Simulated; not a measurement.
Level of theory: DFT PBE, scalar-relativistic, plane waves, PAW. All cells share a 420 eV cutoff and Γ-centred k meshes spaced at most about 0.3 Å⁻¹ (about 0.25 or finer for metals, 2π included). No spin polarisation.

All energies are static (0 K, no zero-point motion).

Two relaxed structures of Sn₂Ir:

A.

```cif
data_structure
_symmetry_space_group_name_H-M 'I4_1/amd:1'
_symmetry_Int_Tables_number 141
_cell_length_a 5.0677
_cell_length_b 5.0677
_cell_length_c 13.3919
_cell_angle_alpha 90.000
_cell_angle_beta 90.000
_cell_angle_gamma 90.000
_cell_volume 343.93
loop_
_atom_site_label
_atom_site_type_symbol
_atom_site_symmetry_multiplicity
_atom_site_Wyckoff_symbol
_atom_site_fract_x
_atom_site_fract_y
_atom_site_fract_z
_atom_site_occupancy
Sn1 Sn 8 e 0.00000 0.00000 0.20474 1
Ir1 Ir 4 a 0.00000 0.00000 0.00000 1
```

B.

```cif
data_structure
_symmetry_space_group_name_H-M 'P4/mmm'
_symmetry_Int_Tables_number 123
_cell_length_a 4.4562
_cell_length_b 4.4562
_cell_length_c 3.4495
_cell_angle_alpha 90.000
_cell_angle_beta 90.000
_cell_angle_gamma 90.000
_cell_volume 68.50
loop_
_atom_site_label
_atom_site_type_symbol
_atom_site_symmetry_multiplicity
_atom_site_Wyckoff_symbol
_atom_site_fract_x
_atom_site_fract_y
_atom_site_fract_z
_atom_site_occupancy
Sn1 Sn 2 e 0.00000 0.50000 0.50000 1
Ir1 Ir 1 a 0.00000 0.00000 0.00000 1
```

Question: Which is lower in energy, and by how much?

Answer: A is lower, by 167 meV/atom. A has the anatase type, space group I4_1/amd (No. 141), 28.7 Å³/atom and no gap on its mesh; B has space group P4/mmm (No. 123), 22.8 Å³/atom and no gap. Counting all near atoms (those within 1.25 times the shortest distance at each site; a plus sign parts nearer from farther groups), A has Sn 3, Ir 6 and B has Sn 4+6, Ir 8+2. The lower one is the more open, so pressure narrows the difference. Both come from invented guesses. Shaken at random and relaxed again, B came back. The lowest form computed isn't among them: it has the fluorite type, space group Fm-3m (No. 225), 22.2 Å³/atom, is reached from a cell as deposited in COD and lies 227 meV/atom below the best shown.

These runs have no spin–orbit coupling, which can matter for Ir. Cells without such a test can be saddle points. Some candidate types were left out of the draw beforehand, so a known form may be missing.
